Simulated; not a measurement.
CuPt: the effect of target pressure

The system is CuPt.

```
Pt Cu
1.0
     1.36230    0.78652    4.24445
    -1.36230    0.78652    4.24445
     0.00000   -1.57305    4.24445
Pt Cu
1 1
Direct
  0.50000 0.50000 0.50000
  0.00000 0.00000 0.00000
```

The cell comes from a database or a generator and needn't be the stable form of this composition.

Alike in all runs:

| Quantity | Value |
| --- | --- |
| Program | unnamed code |
| Task | relaxation of cell and atoms |
| Functional | r2SCAN |
| Potentials or basis | built-in PAW |
| Cutoff | 500 eV (not typed: the program's choice for these potentials) |
| k mesh | 11 × 11 × 11 |
| Occupations | fermi-dirac, width 0.05 eV |
| Spin | no spin polarisation |

Each run relaxes the cell or the atoms first.

```csv
target pressure,relaxed volume (Å³/atom)
0 GPa,13.62
2 GPa,13.50
5 GPa,13.32
10 GPa,13.07
20 GPa,?
30 GPa,12.26
```

What does the run with target pressure 20 GPa give?

Relaxed volume 12.63 Å³/atom.

Worked out: In Murnaghan's law V^(-B') rises as a straight line in P. The other rows fit best with B' = 5.1, V0 = 13.62 Å³/atom and B0 = 215 GPa, which gives 12.62 Å³/atom at 20 GPa, against the run's 12.63.

Caveats: the plane-wave basis is chosen anew once the cell has moved, so the energies of steps on either side of that aren't comparable; the PAW data sets come from PBE, with cores solved anew for the run's functional, which leaves a small shift of forces and pressure.

Time and hardware: 6 timed runs behind this (r2SCAN cell relaxation; inputs of 2 atoms) took 24 to 49 s of wall time each (median 34 s), on 2 threads of Arm Neoverse V2. Launch command: `dft run input.yaml --threads 2 --pin off --max-ram 5632MiB --backend cpu --events-out ev --progress --plain --runs-dir out`. The hosts were shared, so the times are rough. The program was a development build.
